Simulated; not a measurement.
## TlCl (distorted cell): a check of forces and pressure against finite differences, step by step

Computed with an electronic-structure code, Python API.

The cells in order, each with its output:

**Cell 1**
```python
import warnings

import dft as az
import numpy as np
```

**Cell 2**
```python
vectors0 = np.array([
    [3.834, 0.0, 0.0],
    [0.0, 3.834, 0.0],
    [0.0, 0.0, 3.834],
])
sites = [
    ("Tl", (0.98003, 0.98633, 0.99211)),
    ("Cl", (0.50749, 0.47747, 0.50927)),
]
```

**Cell 3**
```python
def crystal_on(cell):
    crystal = az.Crystal(lattice=az.Lattice.of(cell))
    for symbol, position in sites:
        crystal = crystal.atom(symbol, position)
    return crystal
```

**Cell 4**
```python
warnings.simplefilter("ignore", az.DeckWarning)
```

**Cell 5**
```python
def solve(crystal):
    return (
        crystal.calculation()
        .functional("PBE")
        .occupations(az.OccupationsMethod.FIXED)
        .basis(540, xc_grid=2)
        .kpoints(4, 4, 4)
        .scf(tolerance=1e-09)
        .forces()
        .stress()
        .run(threads=1)
    ).report


centre = solve(crystal_on(vectors0))
start = crystal_on(vectors0)
# central difference: F = -(E(+h) - E(-h)) / 2h
print(f"force on atom 0 along y: analytic {centre['forces_ev_ang'][0][1]:.4f} eV/A")
for h in (0.005, 0.02):
    shift = np.eye(3)[1] * h @ np.linalg.inv(vectors0)
    plus, minus = (solve(start.move(0, to=np.array(sites[0][1]) + sign * shift))["lagrangian_ev"] for sign in (1, -1))
    print(f"  step {h} A: numerical {-(plus - minus) / (2 * h):.4f} eV/A")
# P = -dF/dV; the difference feels the change of the plane-wave count with the cell
volume = abs(np.linalg.det(vectors0))
larger, smaller = (solve(crystal_on(vectors0 * (1 + sign * 0.005) ** (1 / 3)))["lagrangian_ev"] for sign in (1, -1))
numerical = -(larger - smaller) / (0.01 * volume) * 160.21766
print(f"pressure: analytic {np.trace(centre['stress_gpa']) / 3:.3f}, numerical {numerical:.3f} GPa")
```
Output:
```text
force on atom 0 along y: analytic -0.0087 eV/A
  step 0.005 A: numerical -0.0087 eV/A
  step 0.02 A: numerical -0.0088 eV/A
pressure: analytic 1.479, numerical 1.480 GPa
```

Reading the output:
- The program warned that this SCF threshold is loose for forces or stresses.
- Of the deposited cell: the entry's cell lengths or inner coordinates differ somewhat from later room-temperature determinations.
- Pressure is positive in compression.
- Spin-orbit coupling, which matters for elements this heavy, is left out.
- The cell is a database structure, distorted on purpose.
- The central difference errs as the square of the step, so the shorter step is the fairer test; what remains comes from the finite grid and the SCF threshold.
- The script silences the warnings on its input, which a real study should read.
- Run time: 20 s on 1 thread of Arm Neoverse V2, with other jobs on the host, peak memory 0.41 GiB.
